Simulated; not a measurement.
The system is Ta2O5.

```xyz
7
Lattice="4.4186 -3.3268 0.0000 4.4186 3.3268 0.0000 -4.1759 0.0000 4.4597" Properties=species:S:1:pos:R:3 pbc="T T T"
Ta    3.2268   -0.0887    3.9286
Ta    1.4345   -0.0887    0.5311
O     2.1661    1.6166    0.1387
O    -0.3065   -0.0836    1.2206
O     4.9678   -0.0836    3.2392
O     2.4953    1.6166    4.3210
O     2.3307   -0.2870    2.2299
```

The cell comes from a database or a generator and needn't be the stable form of this composition.

* Program: an electronic-structure code
* Task: relaxation of cell and atoms
* Functional: r2SCAN
* Dispersion: D3(BJ)
* Potentials or basis: built-in PAW
* Cutoff: 500 eV (not typed: the program's choice for these potentials)
* k mesh: 6 × 6 × 6
* Occupations: fermi-dirac, width 0.05 eV
* Spin: no spin polarisation

At the start: volume 18.73 Å³/atom.

Problem. How do energy, volume and symmetry change on relaxing?

Solution. It ends after 12 steps and the volume is 16.80 Å³/atom (-10.3 %); space group C2/m (No. 12, to 0.05 Å).

The path:
```
step  energy change (eV)  largest force (eV/Å)  volume (Å³)
   1              0.0000                0.6628       131.11
   2             -0.0797                0.2242       125.37
   3             -0.0889                0.2498       125.06
   4             -0.1002                0.1696       124.18
   5             -0.1278                0.2281       120.54
   6             -0.1349                0.3832       117.67
   7             -0.1406                0.2827       117.17
   8             -0.1425                0.0379       117.05
   9             -0.1426                0.0102       117.45
  10             -0.1363                0.0104       117.45
  11             -0.1363                0.0019       117.59
  12             -0.1364                0.0019       117.59
```

Final structure:
```
Ta O
1.0
     4.12781   -3.43181    0.31141
     4.12781    3.43181    0.31141
    -3.58675    0.00000    3.88002
Ta O
2 5
Direct
  0.79580 0.76467 0.88110
  0.23533 0.20420 0.11890
  0.01560 0.48447 0.00007
  0.10399 0.07288 0.29911
  0.92712 0.89601 0.70089
  0.51553 0.98440 0.99993
  0.51563 0.48437 0.50000
```

Caveat: the plane-wave basis is chosen anew once the cell has moved, so the energies of steps on either side of that aren't comparable; the PAW data sets come from PBE, with cores solved anew for the run's functional, which leaves a small shift of forces and pressure; the dispersion damping was fitted for another functional or another form of the correction.

Time and hardware: the r2SCAN+D3(BJ) cell relaxation behind this (7 atoms in its input) took 3.8 min of wall time on 4 threads of Arm Neoverse V1, with a peak memory of 0.88 GiB. Launch command: `dft run input.yaml --threads 4 --pin off --max-ram 11264MiB --backend cpu --events-out ev --progress --plain --runs-dir out`. The host was shared, so the time is rough. The program was a development build.
